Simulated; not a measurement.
Input file:

```yaml
crystal:
  lattice:
    - [5.114891963, 0.0, 0.0]
    - [-2.5574459815, 4.4296263776, 0.0]
    - [0.0, 0.0, 28.0115709134]
  atoms:
    - { symbol: Ti, position: [0.0, 0.3311395183, 0.2677464974] }
    - { symbol: Ti, position: [0.6688604817, 0.6688604817, 0.2677464974] }
    - { symbol: Ti, position: [0.3311395183, 0.0, 0.2677464974] }
    - { symbol: Ti, position: [0.3311395183, 0.3311395183, 0.3490379479] }
    - { symbol: Ti, position: [0.0, 0.6688604817, 0.3490379479] }
    - { symbol: Ti, position: [0.6688604817, 0.0, 0.3490379479] }
    - { symbol: O, position: [0.0, 0.0, 0.3931644786] }
    - { symbol: Ti, position: [0.0, 0.3311395183, 0.4372910094] }
    - { symbol: Ti, position: [0.6688604817, 0.6688604817, 0.4372910094] }
    - { symbol: Ti, position: [0.3311395183, 0.0, 0.4372910094] }
    - { symbol: Ti, position: [0.3311395183, 0.3311395183, 0.5185824599] }
    - { symbol: Ti, position: [0.0, 0.6688604817, 0.5185824599] }
    - { symbol: Ti, position: [0.6688604817, 0.0, 0.5185824599] }
    - { symbol: O, position: [0.0, 0.0, 0.5627089906] }
    - { symbol: Ti, position: [0.0, 0.3311395183, 0.6068355214] }
    - { symbol: Ti, position: [0.6688604817, 0.6688604817, 0.6068355214] }
    - { symbol: Ti, position: [0.3311395183, 0.0, 0.6068355214] }
    - { symbol: Ti, position: [0.3311395183, 0.3311395183, 0.6881269718] }
    - { symbol: Ti, position: [0.0, 0.6688604817, 0.6881269718] }
    - { symbol: Ti, position: [0.6688604817, 0.0, 0.6881269718] }
    - { symbol: O, position: [0.0, 0.0, 0.7322535026] }
basis:
  ecutwfc: 420
kpoints:
  mp_grid: { grid: [9, 9, 1] }
hamiltonian:
  xc: pbe
scf:
  occupations: { method: gaussian, width: 0.1 }
  max_iter: 5
output:
  forces: true
  stress: true
  eigenvalues: true
efield:
  axis: 3
  dipole_correction: true
  ramp_width: 0.04
```

Launched with
```bash
dft run input.yaml --threads 4 --pin off --max-ram 10240MiB --backend cpu --events-out ev --progress --plain --runs-dir out
```

Computed with DFT PBE, scalar-relativistic, plane waves, PAW.

From the run's log, abridged (iterations and final results):

```
SCF iter   1: F=—  HF=-46700.364798 eV  |F-HF|=—  |Δ(HF+E_count)|=         —  Δρ=1.43e-2  dr2=3.61e1  ethr=1.77e-3  p=0.019 e·Å  D=5.50e-3 V/Å  ΔV_dip=-0.15 eV  dr2_dipole=2.45e1  V_vac-E_F(+/−)=4.11/4.27 eV  ⟨swp⟩=9.2  Hψ=7912  notcnv=0
efield: sawtooth ramp at fractional position 0.9800 (placed from the atoms, in the widest stretch of the axis that holds none; the zero of the levels goes with the place), width 0.0400; the density the first Hamiltonian is built on has a dipole p = 0.019 e·Å; the dipole correction subtracts the counter field D = 5.50e-3 V/Å, which shifts the + side's vacuum level by -0.15 eV against the − side's; the planar-averaged density in the ramp window peaks in size at 1.3e-4 e/Å³
SCF iter   2: F=—  HF=-46700.168996 eV  |F-HF|=—  |Δ(HF+E_count)|=   1.96e-1  Δρ=7.16e-3  dr2=2.96e0  ethr=1.77e-3  p=-0.014 e·Å  D=-4.10e-3 V/Å  ΔV_dip=0.11 eV  dr2_dipole=1.43e0  V_vac-E_F(+/−)=4.50/4.38 eV  ⟨swp⟩=2.2  Hψ=2143  notcnv=1  defer=75
SCF iter   3: F=—  HF=-46700.135178 eV  |F-HF|=—  |Δ(HF+E_count)|=   3.38e-2  Δρ=2.87e-3  dr2=2.00e-1  ethr=1.27e-3  p=-0.018 e·Å  D=-5.24e-3 V/Å  ΔV_dip=0.15 eV  dr2_dipole=5.65e-2  V_vac-E_F(+/−)=4.51/4.37 eV  ⟨swp⟩=11.6  Hψ=11478  notcnv=0
SCF iter   4: F=—  HF=-46700.127733 eV  |F-HF|=—  |Δ(HF+E_count)|=   7.44e-3  Δρ=4.90e-4  dr2=2.66e-3  ethr=8.54e-5  p=-0.016 e·Å  D=-4.47e-3 V/Å  ΔV_dip=0.13 eV  dr2_dipole=6.56e-4  V_vac-E_F(+/−)=4.52/4.39 eV  ⟨swp⟩=8.2  Hψ=10893  notcnv=0
SCF iter   5: F=—  HF=-46700.127904 eV  |F-HF|=—  |Δ(HF+E_count)|=   1.71e-4  Δρ=2.69e-4  dr2=7.14e-4  ethr=1.14e-6  p=-0.015 e·Å  D=-4.16e-3 V/Å  ΔV_dip=0.12 eV  dr2_dipole=2.86e-4  V_vac-E_F(+/−)=4.52/4.40 eV  ⟨swp⟩=5.2  Hψ=7532  notcnv=0
Error: did not converge after 5 iterations: dr2 = 7.14e-4 (threshold 1.00e-7), under the density mixer `msr1`, which `scf.mixing.algorithm: auto` chose by the deck's other keys (type `scf.mixing.algorithm: msr1` to keep it); raise `scf.max_iter`, which need not help a stalled SCF, or adjust the mixing (`scf.mixing`) or, under a smearing, its width (`scf.occupations.width`, in either direction: another width is another result); this SCF holds its density and magnetisation to the symmetry operations that it keeps, and cannot end on a state that breaks one of them: if the state sought breaks one, re-run with `crystal.symmetry.detect: false`, without `crystal.symmetry.time_reversal: true`, on a  ...
```

The run did not converge.

Time: 23 s on 4 threads of Intel(R) Xeon(R) Platinum 8488C (Sapphire Rapids), on a shared host, peak memory 2.2 GiB.